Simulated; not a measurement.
# WSeS: settings compared

One slab, WSeS, is run at these levels: BLYP, RPBE, revPBE, r2SCAN; tasks: relaxation of cell and atoms.

Everything below comes from runs of the program. Logs are shortened: lines on timing, memory, paths and dates and some standing lists are left out, and cuts for length are marked.

**1. Starting point**

The cell holds a slab with vacuum, 6 atoms: a = 3.248 Å, b = 3.248 Å, c = 22.773 Å, α = 90.00°, β = 90.00°, γ = 120.00°.

**2. Relaxation of cell and atoms, BLYP**

File input.yaml:

```yaml
crystal:
  lattice:
    - [3.2478306547, 0.0, 0.0]
    - [-1.6239153274, 2.8127038542, 0.0]
    - [0.0, 0.0, 22.77338267]
  atoms:
    - { symbol: W, position: [0.3333333333, 0.6666666667, 0.4513228] }
    - { symbol: W, position: [0.0, 0.0, 0.15054715] }
    - { symbol: Se, position: [0.0, 0.0, 0.37720394] }
    - { symbol: Se, position: [0.0, 0.0, 0.52538137] }
    - { symbol: S, position: [0.3333333333, 0.6666666667, 0.21810246] }
    - { symbol: S, position: [0.3333333333, 0.6666666667, 0.08304627] }
hamiltonian:
  xc: blyp
  pseudopotentials: { kind: paw }
kpoints:
  mp_grid: { grid: [7, 7, 2] }
scf:
  occupations: { method: fermi_dirac, width: 0.05 }
output:
  forces: true
  stress: true
  eigenvalues: true
relax:
  f_tol: 0.01
  max_steps: 40
  cell: { stress_tol: 0.05 }
```

Potentials or basis: built-in PAW.

Started as:

```sh
$ dft run input.yaml --threads 2 --pin off --max-ram 5632MiB --backend cpu --events-out ev --progress --plain --runs-dir out
```

What it wrote:

```text
Warning: RAYON_NUM_THREADS=2 ignored (pool sized by the plan → 2); use --threads N
Engine: dft, aarch64-unknown-linux-gnu
Pseudopotentials: kind: paw
Pseudopotential: W, paw, valence charge 14, recommended cutoff 420 eV (normal), W.paw
Pseudopotential: Se, paw, valence charge 16, recommended cutoff 420 eV (normal), Se.paw
Pseudopotential: S, paw, valence charge 6, recommended cutoff 420 eV (normal), S.paw
Functional definition: BLYP
  parameter beta = 0.0042
  parameter a = 0.04918
  parameter b = 0.132
  parameter c = 0.2533
  parameter d = 0.349
  exchange = b88_x(beta = beta)
  correlation = lyp_c(a = a, b = b, c = c, d = d)
Crystal: 6 atoms, lattice volume = 208.039 Å³
Basis set: ecut = 420 eV, 4157 PW (Γ), exchange–correlation on 48×48×320 points (8 copies of the dense FFT grid, shifted against one another)
Bands: 44, of which v1, the nominal top of the filled ones, is band 36 counted from 1 (35 counted from 0)
Symmetry: 6 space group operations
Space group: P3m1 (ITA 156), of the structure as read, at distance tolerance 5.9e-5 Å
k-points: 16 of 98 (time reversal used)
Non-local potential: W, projectors of the file, l = 0: 3, l = 1: 2, l = 2: 2, l = 3: 1
Non-local potential: Se, projectors of the file, l = 0: 2, l = 1: 2, l = 2: 3, l = 3: 1
Non-local potential: S, projectors of the file, l = 0: 2, l = 1: 2, l = 2: 2
PAW form: soft (Blöchl's): semilocal exchange-correlation on the pseudo side does not see the compensation charge
PAW frozen core: W, regenerated for the run's functional, and the local potential with it (the file was generated under x = pbe(κ = 0.804, μ = 0.2195149727645171), c = pbe(β = 0.06672455060314922))
PAW frozen core: Se, regenerated for the run's functional, and the local potential with it (the file was generated under x = pbe(κ = 0.804, μ = 0.2195149727645171), c = pbe(β = 0.06672455060314922))
PAW frozen core: S, regenerated for the run's functional, and the local potential with it (the file was generated under x = pbe(κ = 0.804, μ = 0.2195149727645171), c = pbe(β = 0.06672455060314922))
PAW one-centre angular grid: W, 590 points (default); XC on 64 Gauss nodes
PAW one-centre angular grid: Se, 590 points (default); XC on 64 Gauss nodes
PAW one-centre angular grid: S, 110 points (default); XC on 64 Gauss nodes
Initial density: superposition of atomic densities (neutral atoms: chi_scale 0, normalization atom), corrected by the library's trained network
Initial wavefunctions: pseudopotential atomic-orbital guess
Functional: x = b88, c = lyp
SCF iter   1: F=—  HF=-33595.131282 eV  |F-HF|=—  |Δ(HF+E_count)|=         —  Δρ=7.35e-3  dr2=1.31e-1  ethr=1.77e-3  ⟨swp⟩=8.7  Hψ=3015  notcnv=0
preconditioner: auto → Resta (q_TF=auto, 2.286 Å⁻¹)  ε∞=4.3  [insulator: Δε(μ)=1.394 eV  Ē_g=8.442 eV  σ=0.050 eV  W_gap=1.00  n_scr=34 (ndim 8)  ℏωp=15.4 eV  f_vac=0.434  D(μ)=0.00/eV (n_scr^D=0)  ε∞_Penn≈4.3  vacuum switching on, ρ_ref=5.2e-3 e/Å³]
SCF iter   2: F=—  HF=-33595.115907 eV  |F-HF|=—  |Δ(HF+E_count)|=   1.54e-2  Δρ=3.72e-3  dr2=2.89e-2  ethr=1.81e-4  ⟨swp⟩=2.0  Hψ=1129  notcnv=0  defer=28
SCF iter   3: F=—  HF=-33595.115219 eV  |F-HF|=—  |Δ(HF+E_count)|=   6.88e-4  Δρ=1.76e-3  dr2=1.00e-2  ethr=4.02e-5  ⟨swp⟩=2.3  Hψ=1052  notcnv=0  defer=28
SCF iter   4: F=—  HF=-33595.115472 eV  |F-HF|=—  |Δ(HF+E_count)|=   2.53e-4  Δρ=3.66e-4  dr2=7.30e-4  ethr=1.39e-5  ⟨swp⟩=2.0  Hψ=990  notcnv=0  defer=28
SCF iter   5: F=—  HF=-33595.115786 eV  |F-HF|=—  |Δ(HF+E_count)|=   3.14e-4  Δρ=1.91e-4  dr2=1.91e-4  ethr=1.01e-6  ⟨swp⟩=2.1  Hψ=915  notcnv=0  defer=28
[... 276 lines left out ...]
SCF iter   4: F=—  HF=-33595.339718 eV  |F-HF|=—  |Δ(HF+E_count)|=   1.84e-3  Δρ=9.86e-5  dr2=1.16e-5  ethr=1.89e-8  ⟨swp⟩=3.6  Hψ=1454  notcnv=0  defer=4
SCF iter   5: F=—  HF=-33595.342412 eV  |F-HF|=—  |Δ(HF+E_count)|=   2.69e-3  Δρ=2.71e-5  dr2=2.44e-6  ethr=1.61e-8  ⟨swp⟩=3.6  Hψ=1502  notcnv=0  defer=6
SCF iter   6: F=—  HF=-33595.343254 eV  |F-HF|=—  |Δ(HF+E_count)|=   8.43e-4  Δρ=1.21e-5  dr2=1.48e-6  ethr=3.39e-9  ⟨swp⟩=3.6  Hψ=1261  notcnv=0  defer=6
SCF iter   7: F=—  HF=-33595.343347 eV  |F-HF|=—  |Δ(HF+E_count)|=   9.26e-5  Δρ=5.06e-6  dr2=3.63e-7  ethr=2.06e-9  ⟨swp⟩=2.9  Hψ=1034  notcnv=0  defer=6
SCF iter   8: F=—  HF=-33595.343411 eV  |F-HF|=—  |Δ(HF+E_count)|=   6.38e-5  Δρ=2.66e-6  dr2=1.01e-7  ethr=5.04e-10  ⟨swp⟩=3.2  Hψ=1154  notcnv=0  defer=6
SCF iter   9: F=—  HF=-33595.343421 eV  |F-HF|=—  |Δ(HF+E_count)|=   1.02e-5  Δρ=1.62e-6  dr2=6.49e-8  ethr=1.40e-10  ⟨swp⟩=3.1  Hψ=1103  notcnv=0  defer=6
SCF iter  10: F=—  HF=-33595.343417 eV  |F-HF|=—  |Δ(HF+E_count)|=   4.07e-6  Δρ=1.18e-6  dr2=5.07e-9  ethr=9.01e-11  ⟨swp⟩=3.1  Hψ=1052  notcnv=0  defer=6
SCF iter  11: F=—  HF=-33595.343421 eV  |F-HF|=—  |Δ(HF+E_count)|=   4.22e-6  Δρ=2.71e-7  dr2=7.33e-10  ethr=7.04e-12  ⟨swp⟩=3.8  Hψ=1252  notcnv=0  defer=6
SCF iter  12: F=—  HF=-33595.343421 eV  |F-HF|=—  |Δ(HF+E_count)|=   4.55e-8  Δρ=1.87e-7  dr2=2.99e-10  ethr=1.02e-12  ⟨swp⟩=3.1  Hψ=1188  notcnv=0  defer=6
SCF iter  13: F=—  HF=-33595.343421 eV  |F-HF|=—  |Δ(HF+E_count)|=   1.16e-9  Δρ=8.53e-8  dr2=6.90e-11  ethr=1.00e-12  ⟨swp⟩=2.2  Hψ=905  notcnv=0  defer=6
SCF iter  14: F=-33595.343421 eV  HF=-33595.343421 eV  |F-HF|=5.38e-10  |Δ(HF+E_count)|=   2.46e-9  Δρ=2.56e-8  dr2=7.31e-12  ethr=1.00e-12  ⟨swp⟩=7.9  Hψ=2649  notcnv=0
SCF 18 converged in 14 iterations: F = -33595.343421 eV  dr2 = 7.31e-12
relax step  18: F+E_penalty+E_count = -33595.34342121 eV  Δ(F+E_penalty+E_count) = -2.155e-3 eV  max|allowed force component| = 7.588e-3 eV/Å  Δτ_max = 0.0000 Å  P = +0.007 GPa  Ω = 231.353 Å³  stress off target by 1.55e-2 GPa  SCF on the basis re-selected at this cell (its energy is not comparable with the rows above)  (14 SCF iters)
basis re-selected at this cell: Δ(F+E_penalty+E_count) = -2.155e-3 eV, ΔP = +0.001 GPa vs the last step (what re-selecting the basis moved, of the pressure what is left beyond the Pulay correction that the steps carried, after the strain that the cell walked since its last selection, with what the two solves' SCF thresholds leave and, on support functions, any second-order correction that the steps lacked; it is no measure of the basis error at this ecutwfc). The dense FFT grid was sized anew with the basis: this SCF ran on 24×24×162 points, the steps before it on 24×24×160, so part of this shift can come from that change (see relax.cell in the input reference). This SCF's stress stands 1.55e-2 GPa from its target on what of the cell is left free (relax.cell.stress_tol is 5.00e-2 GPa) and its largest allowed force component is 7.59e-3 eV/Å (relax.f_tol is 1.00e-2 eV/Å): within both
SCF converged after 14 iterations
Free energy (F): -33595.343421 eV
Harris-Foulkes:  -33595.343421 eV  (|F-HF|=5.38e-10)
Internal energy: -33595.343416 eV  (E = F + TS)
E sigma→0 (E₀):  -33595.343418 eV
Entropy (-TS):   -0.000005 eV (-0.001 meV/atom)
Fermi energy:    4.129210 eV
--- Per-component energies (eV) ---
  E_band       = -1637.503657
  E_kinetic    = 1351.214306
  E_local      = -31505.844073  (includes V_loc(G=0)·N_el)
  E_nonlocal   = -1137.385018
  E_hartree    = 15152.833474
  E_xc         = -923.598592
  E_vxc        = -828.985201  (∫ρ·V_xc dr)
  E_paw        = -22241.186440  (= ΣΔE_a)
  E_vpaw       = 177.830577  (= ΣTr[D̂ρ^β])
  E_aug_tail   = -0.001309  (compensation charges beyond the density's cutoff)
  E_ewald      = 5707.685955
  E_core_change = 0.938281  (= ΣΔE_core)
  E_smearing   = -0.000005  (= −TS)
  E_closure    = -0.000000  (closes the sum)
  Σ components = -33595.343421   (vs F -33595.343421, Δ=0.00e0)
--- Forces (eV/Å), atoms counted from 1 ---
  atom   1  W     -0.00000000    -0.00000000     0.00000691
  atom   2  W      0.00000000     0.00000000    -0.00002126
  atom   3  Se     0.00000000     0.00000000    -0.00744557
  atom   4  Se     0.00000000     0.00000000     0.00758822
  atom   5  S     -0.00000000     0.00000000    -0.00157489
  atom   6  S     -0.00000000    -0.00000000     0.00144686
  max |Σ_I F_I| component: 2.69e-7 eV/Å
--- Stress (GPa, compression-positive) ---
        0.003394      -0.000000       0.000000
       -0.000000       0.003394      -0.000000
        0.000000      -0.000000       0.015515
  P = ⅓ Tr σ = 0.0074 GPa (0.074 kbar)
--- Band table (eV; the first three rows and the last of 16) ---
  k-point 0: bands = ["-71.1544", "-70.2585", "-43.6892", "-43.6892", "-43.6888", "-43.6888", "-43.6605", "-43.6605", "-43.6595", "-43.6595", "-43.6486", "-43.6469", "-35.3267", "-35.3066", "-35.3066", "-34.5099", "-34.4110", "-34.4110", "-11.1664", "-10.7556", "-9.6498", "-9.6477", "-2.6574", "-2.1340", "0.0988", "0.0988", "1.2076", "1.2076", "1.3567", "1.5882", "1.5882", "1.6330", "2.6284", "2.6284", "3.3476", "3.4405", "5.5826", "5.5826", "5.7698", "5.7698", "6.6296", "6.6296", "6.7125", "6.7125"]
  k-point 1: bands = ["-71.1544", "-70.2585", "-43.6892", "-43.6892", "-43.6888", "-43.6888", "-43.6605", "-43.6605", "-43.6596", "-43.6596", "-43.6486", "-43.6469", "-35.3267", "-35.3066", "-35.3066", "-34.5099", "-34.4110", "-34.4110", "-11.1664", "-10.7556", "-9.6498", "-9.6477", "-2.6574", "-2.1340", "0.0988", "0.0988", "1.2076", "1.2076", "1.3567", "1.5882", "1.5882", "1.6330", "2.6284", "2.6284", "3.3476", "3.4405", "5.5826", "5.5826", "5.7698", "5.7698", "6.6296", "6.6296", "6.7125", "6.7125"]
  k-point 2: bands = ["-71.1528", "-70.2569", "-43.6891", "-43.6889", "-43.6885", "-43.6881", "-43.6606", "-43.6606", "-43.6600", "-43.6596", "-43.6483", "-43.6466", "-35.3443", "-35.3201", "-35.3156", "-34.5024", "-34.4484", "-34.4198", "-10.9041", "-10.4803", "-9.5603", "-9.5075", "-2.3380", "-1.7664", "-0.5440", "0.3154", "0.3584", "0.8053", "0.8284", "1.1020", "1.7947", "1.8554", "2.1976", "2.5717", "3.0415", "3.3246", "5.4134", "5.4810", "5.5455", "5.8859", "6.0611", "6.2345", "6.4026", "7.0461"]
  k-point 15: bands = ["-71.1454", "-70.2495", "-43.6881", "-43.6873", "-43.6863", "-43.6863", "-43.6619", "-43.6614", "-43.6605", "-43.6604", "-43.6468", "-43.6449", "-35.4670", "-35.4128", "-35.2886", "-34.5699", "-34.5160", "-34.4666", "-9.3832", "-9.0481", "-8.7809", "-8.6477", "-2.0814", "-1.9982", "-1.3902", "-1.1524", "-0.8360", "-0.4105", "-0.0201", "0.0167", "0.3742", "0.5853", "1.1396", "1.6175", "2.7193", "3.5819", "4.6741", "5.6103", "6.2462", "6.4675", "6.5982", "6.7913", "7.6128", "8.2872"]
--- Relaxed structure (17 steps of the walk, 17 accepted, 1 SCFs on fresh bases) ---
  F+E_penalty+E_count = -33595.34342121 eV   max|allowed force component| = 7.588e-3 eV/Å   (the final SCF, on the basis selected at the relaxed cell)
  cell:  # Å, volume = 231.3531 Å³
    - [3.3313344211409404, 2.960961102817769e-11, 4.30704142765971e-32]
    - [-1.6656672105961132, 2.8850202371947775, -4.71360562798731e-33]
    - [3.0200436240296525e-31, 1.3619804578957257e-31, 24.071777050702114]
  atoms:
    - { symbol: W, position: [0.33333333333333326, 0.6666666666666666, 0.5405234596017462] }
    - { symbol: W, position: [2.3805648441819784e-32, -3.7007434155248924e-17, 0.06134455962071152] }
    - { symbol: Se, position: [2.0276648955061694e-32, -3.7007434155248937e-17, 0.4697974011895302] }
    - { symbol: Se, position: [7.195841095999919e-33, -3.700743415524895e-17, 0.6112492899037375] }
    - { symbol: S, position: [0.33333333333333326, 0.6666666666666666, 0.12570877408660863] }
    - { symbol: S, position: [0.33333333333333326, 0.6666666666666666, -0.0030194944023335967] }
```

Wall time 2.9 min (2 threads of Arm Neoverse V1, shared host); peak memory 0.6 GiB.

Results:

```yaml
Free_energy: -33595.3434 eV
Relaxed_volume: 38.56 Å³/atom
Relaxed_cell: a = 3.331 Å, b = 3.331 Å, c = 24.072 Å, α = 90.00°, β = 90.00°, γ = 120.00°
Space_group_after_relaxing_to_0.05_Å: P3m1 (No. 156)
Energy_gained_by_relaxing: 37.9 meV/atom
Ionic_steps: 18
Largest_force_after_relaxing: 0.008 eV/Å
Band_gap_on_the_k_mesh: 1.09 eV, direct
```

Forces in eV/Å, atoms in the order of the input:
```
W    0.000  0.000  0.000
W    0.000  0.000  0.000
Se   0.000  0.000 -0.007
Se   0.000  0.000  0.008
S    0.000  0.000 -0.002
S    0.000  0.000  0.001
```

Step by step:
```
step  energy change (eV)  largest force (eV/Å)  volume (Å³)
   1              0.0000                0.8230       208.04
   2             -0.1030                0.4288       231.01
   3             -0.2012                0.1184       223.23
   4             -0.2081                0.0399       223.33
   5             -0.2132                0.0585       224.69
   6             -0.2182                0.0291       227.40
   7             -0.2212                0.0103       230.14
   8             -0.2229                0.0094       232.75
   9             -0.2237                0.0061       235.14
  10             -0.2237                0.0340       237.88
  11             -0.2239                0.0100       238.34
  12             -0.2239                0.0050       238.31
  13             -0.2240                0.0106       237.91
  14             -0.2243                0.0294       236.63
  15             -0.2248                0.0351       234.76
  16             -0.2252                0.0231       233.10
  17             -0.2255                0.0081       231.35
  18             -0.2277                0.0076       231.35
```

Final structure:
```yaml
crystal:
  lattice:
    - [3.33133, 0.00000, 0.00000]
    - [-1.66567, 2.88502, 0.00000]
    - [0.00000, 0.00000, 24.07178]
  atoms:
    - { symbol: W, position: [0.33333, 0.66667, 0.54052] }
    - { symbol: W, position: [0.00000, 0.00000, 0.06134] }
    - { symbol: Se, position: [0.00000, 0.00000, 0.46980] }
    - { symbol: Se, position: [0.00000, 0.00000, 0.61125] }
    - { symbol: S, position: [0.33333, 0.66667, 0.12571] }
    - { symbol: S, position: [0.33333, 0.66667, 0.99698] }
```

Levels at points of the mesh, in eV from the valence-band top:
```
            k point  band 32  band 33  band 34  band 35  band 36  band 37  band 38  band 39  band 40  band 41
 (0.00, 0.00, 0.00)    -1.95    -0.95    -0.95    -0.23    -0.14     2.00     2.00     2.19     2.19     3.05
(0.00, 0.00, -0.50)    -1.95    -0.95    -0.95    -0.23    -0.14     2.00     2.00     2.19     2.19     3.05
```

Caveat: odd divisions of the mesh miss points on the zone boundary, where band edges often lie, so the gap on the mesh can be too wide; the plane-wave basis is chosen anew once the cell has moved, so the energies of steps on either side of that aren't comparable; spin-orbit coupling is left out, which moves the levels of the heavy elements; the PAW data sets come from PBE, with cores solved anew for the run's functional, which leaves a small shift of forces and pressure.

**3. Relaxation of cell and atoms, RPBE**

Changes to input.yaml since step 2:

```diff
@@ -13,3 +13,3 @@
 hamiltonian:
-  xc: blyp
+  xc: rpbe
   pseudopotentials: { kind: paw }
```

Potentials or basis: built-in PAW.

Started as:

```sh
$ dft run input.yaml --threads 2 --pin off --max-ram 5632MiB --backend cpu --events-out ev --progress --plain --runs-dir out
```

What it wrote:

```text
Warning: RAYON_NUM_THREADS=2 ignored (pool sized by the plan → 2); use --threads N
[... 5 set-up lines as earlier in the session ...]
Functional definition: RPBE
  parameter kappa = 0.804
  parameter beta = 0.06672455060314922
  exchange = rpbe_x(kappa = kappa, mu = beta*pi^2/3)
[... 202 lines left out ...]
  k-point 15: bands = ["-70.8748", "-69.9750", "-43.5134", "-43.5126", "-43.5114", "-43.5112", "-43.4852", "-43.4848", "-43.4836", "-43.4835", "-43.4687", "-43.4667", "-35.2242", "-35.1575", "-35.0419", "-34.3149", "-34.2492", "-34.2153", "-9.2458", "-8.9342", "-8.5176", "-8.4052", "-2.1404", "-2.0708", "-1.4553", "-1.2169", "-0.8310", "-0.4219", "-0.0089", "0.0402", "0.3813", "0.5947", "1.2141", "1.7066", "2.9272", "3.7968", "5.0701", "6.0150", "6.6799", "6.7322", "6.8188", "7.2353", "8.1520", "8.8158"]
--- Relaxed structure (8 steps of the walk, 8 accepted, 1 SCFs on fresh bases) ---
  F+E_penalty+E_count = -33560.46008153 eV   max|allowed force component| = 6.085e-4 eV/Å   (the final SCF, on the basis selected at the relaxed cell)
  cell:  # Å, volume = 221.1313 Å³
    - [3.2758309839547097, 2.911628713580183e-11, 1.6890358538748442e-33]
    - [-1.6379154920025705, 2.836952850594394, -1.0839962302839608e-32]
    - [1.184330832952805e-32, -8.092927358510834e-32, 23.794501042218087]
  atoms:
    - { symbol: W, position: [0.3333333333333333, 0.6666666666666666, 0.4789974537786619] }
    - { symbol: W, position: [-1.4099108726584804e-32, -3.700743415524894e-17, 0.12287040105106276] }
    - { symbol: Se, position: [1.2555502690088679e-33, -3.700743415524894e-17, 0.4073080056972281] }
    - { symbol: Se, position: [1.2026705580963569e-32, -3.7007434155248937e-17, 0.5506855081546288] }
    - { symbol: S, position: [0.3333333333333333, 0.6666666666666666, 0.18804947970120842] }
    - { symbol: S, position: [0.3333333333333333, 0.6666666666666666, 0.05769314161721018] }
```

It took 81 s on 2 threads of Arm Neoverse V1, shared host; peak memory 0.6 GiB.

What came out:

* Free energy: -33560.4601 eV
* Relaxed volume: 36.86 Å³/atom
* Relaxed cell: a = 3.276 Å, b = 3.276 Å, c = 23.795 Å, α = 90.00°, β = 90.00°, γ = 120.00°
* Space group after relaxing (to 0.05 Å): P3m1 (No. 156)
* Energy gained by relaxing: 14.9 meV/atom
* Ionic steps: 9
* Band gap on the k mesh: 1.27 eV, direct

The path:
```
step  energy change (eV)  largest force (eV/Å)  volume (Å³)
   1              0.0000                0.5220       208.04
   2             -0.0508                0.3724       218.95
   3             -0.0797                0.0973       216.58
   4             -0.0848                0.0905       218.03
   5             -0.0872                0.0387       219.02
   6             -0.0881                0.0054       220.30
   7             -0.0882                0.0022       220.90
   8             -0.0882                0.0004       221.13
   9             -0.0896                0.0006       221.13
```

Final structure:
```
W Se S
1.0
     3.27583    0.00000    0.00000
    -1.63792    2.83695    0.00000
     0.00000    0.00000   23.79450
W Se S
2 2 2
Direct
  0.33333 0.66667 0.47900
  0.00000 0.00000 0.12287
  0.00000 0.00000 0.40731
  0.00000 0.00000 0.55069
  0.33333 0.66667 0.18805
  0.33333 0.66667 0.05769
```

Caveat: odd divisions of the mesh miss points on the zone boundary, where band edges often lie, so the gap on the mesh can be too wide; the plane-wave basis is chosen anew once the cell has moved, so the energies of steps on either side of that aren't comparable; spin-orbit coupling is left out, which moves the levels of the heavy elements; the PAW data sets come from PBE, with cores solved anew for the run's functional, which leaves a small shift of forces and pressure. As with any semilocal functional, this RPBE gap is likely too small.

[end of part 1 of 2]
